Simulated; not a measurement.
A run of the program:

File input.yaml:

```yaml
crystal:
  lattice:
    - [3.8417188846, 0.0, 0.0]
    - [-1.9208594423, 3.3270261483, 0.0]
    - [0.0, 0.0, 6.33293273]
  atoms:
    - { symbol: Ga, position: [0.3333333333, 0.6666666667, 5.449e-05] }
    - { symbol: Ga, position: [0.6666666667, 0.3333333333, 0.50005449] }
    - { symbol: P, position: [0.3333333333, 0.6666666667, 0.37394551] }
    - { symbol: P, position: [0.6666666667, 0.3333333333, 0.87394551] }
hamiltonian:
  xc: { exchange: pbe, correlation: none }
  pseudopotentials: { kind: paw }
kpoints:
  mp_grid: { grid: [8, 8, 4] }
scf:
  occupations: { method: fermi_dirac, width: 0.05 }
output:
  forces: true
  stress: true
relax:
  f_tol: 0.01
  max_steps: 40
  cell: { stress_tol: 0.05 }
```

Potentials or basis: built-in PAW.

Launch:

```console
$ dft run input.yaml --threads 2 --pin off --max-ram 5120MiB --backend cpu --events-out ev --progress --plain --runs-dir out
```

Hardware: 2 threads of Arm Neoverse V1, with other jobs on the host.

Question: Estimate the wall time of this run.

Answer: It took 22 s on 2 threads of Arm Neoverse V1, on a shared host, peak memory 0.34 GiB. Counts: scf iterations 55, plane waves 1883, k points 30, bands 22, ion steps 9.
